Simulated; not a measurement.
# GaN with yttrium replacing Ga: Gradients around a point defect

Defect: yttrium replacing Ga, neutral cell, 32 atoms; a supercell of GaN (wurtzite type, P6_3mc) built from a COD entry, with the ions relaxed around the defect (PBE).

Space group P3m1 (No. 156); a = 6.3600, c = 10.3320 Å, γ = 120.00°.

```csv
site,Wyckoff,site symmetry,x,y,z
Y,1a,3m.,0.0000,0.0000,0.0037
Ga2,1a,3m.,0.0000,0.0000,0.4988
Ga3,3d,.m.,0.0038,0.5019,0.9973
Ga4,3d,.m.,0.9971,0.4986,0.4999
Ga9,3d,.m.,0.1690,0.8310,0.2558
Ga10,3d,.m.,0.1692,0.8308,0.7443
Ga15,1c,3m.,0.6667,0.3333,0.2470
Ga16,1c,3m.,0.6667,0.3333,0.7503
N17,1a,3m.,0.0000,0.0000,0.2137
N18,1a,3m.,0.0000,0.0000,0.6889
N19,3d,.m.,0.0015,0.5007,0.1872
N20,3d,.m.,0.9959,0.4980,0.6857
N25,3d,.m.,0.1683,0.8317,0.4424
N26,3d,.m.,0.1794,0.8206,0.9286
N31,1c,3m.,0.6667,0.3333,0.4348
N32,1c,3m.,0.6667,0.3333,0.9393
```

One atom of each set is listed.

All values are calculated (DFT, PBE, plane waves and PAW, scalar-relativistic, 420 eV cutoff, Γ-centred 4×4×2 k-points, Fermi–Dirac smearing 0.01 eV), not measured.

C_Q = eQV_zz/h, which is 24.18 MHz for Q = 1 b and V_zz = 10²¹ V/m²; η = (V_xx − V_yy)/V_zz.

Moments used: Q(14N) = 20.44 mb; Q(69Ga) = 171.0 mb. A dash for C_Q marks nuclei without such a moment.

The last gradient column comes from a run on the pure host: its own cell of 4 atoms at the same lattice, PBE, 12×12×7 k-points, ions relaxed with PBE. Small differences can come from the two k-meshes. Its pressure is 7 GPa.

Problem. List the sites by distance from the defect with their parameters.

Solution. The run is not spin-polarised.

```
site  atoms alike  distance (Å)  to the next image (Å)  V_zz (10²¹ V/m²)     η  C_Q (MHz)  V_zz (η) in the pure host
   Y            1          0.00                   6.36             -2.80  0.00          –             Ga 0.42 (0.00)
 N26            3          2.12                   4.82             -5.67  0.00      -2.80               0.024 (0.00)
 N17            1          2.17                   6.72             -5.69  0.00      -2.81               0.024 (0.00)
 Ga3            3          3.18                   3.18              3.35  0.50       13.9                0.42 (0.00)
 Ga9            3          3.20                   5.49              1.88  0.87       7.76                0.42 (0.00)
 N18            1          3.25                   7.08            -0.021  0.00     -0.010               0.024 (0.00)
Ga10            3          3.26                   5.53              1.10  0.31       4.53                0.42 (0.00)
 N19            3          3.70                   3.70              0.38  0.72      0.187               0.024 (0.00)
 N32            1          3.73                   3.73             -0.12  0.00     -0.059               0.024 (0.00)
Ga15            1          4.45                   4.45              0.29  0.00       1.20                0.42 (0.00)
Ga16            1          4.51                   4.51              0.57  0.00       2.37                0.42 (0.00)
 N20            3          4.57                   4.57             -0.38  0.79     -0.186               0.024 (0.00)
 N31            1          5.77                   5.77             0.021  0.00      0.010               0.024 (0.00)
 Ga4            3          6.03                   6.03             -0.37  0.08      -1.55                0.42 (0.00)
```

The nearest sites are listed, then the nearest (where missing) and the farthest of each element: 14 of 16 sites, with |V_zz| up to 1.52 on the others.

Against the pure host, among the host's own atoms, the gradient tensor moves most on N17 at 2.17 Å, by 5.72 along its most changed direction (V_zz from 0.024 to -5.69); on Ga4, the farthest listed (6.03 Å), it moves by 0.79. On Ga9 and Ga10 the largest value lies along another axis than in the host, so the two V_zz can't be compared directly. On Ga4 the defect's part outweighs the host's, and V_zz turns sign along the same axis.

The impurity has 4 N at 2.12–2.17 Å; also 1 N at 3.25 Å.

The defect repeats with the cell of 32 atoms, so it feels its images. Ga3, N19, N32, Ga15, Ga16, N20 and N31 and others lie about as near to a second image as to the first, so V_zz and η there (zeros too) aren't those beside a lone defect. The relaxation keeps the site symmetry 3m of the start, so the impurity can move only along its axis; a start off the site could end lower. Without spin–orbit coupling (the program notes it for Y) the gradients can shift by some per cent, and by up to a factor of two, as the program warns. The cell keeps the host's lattice, and with the defect in it the PBE pressure is 14 GPa. Where η is near 1 the sign of V_zz means little.

Time and hardware: of two timed runs behind this (inputs of 4 to 32 atoms), the shorter took 47 s of wall time and the longer 97 s, on one thread of Arm Neoverse N1 or Intel Xeon 6975P-C (Granite Rapids). Launch command: `dft run input.yaml --threads 1 --pin off --max-ram 3072MiB --backend cpu --events-out ev --progress --plain --runs-dir out`. The machines were shared, and the program was a development build.
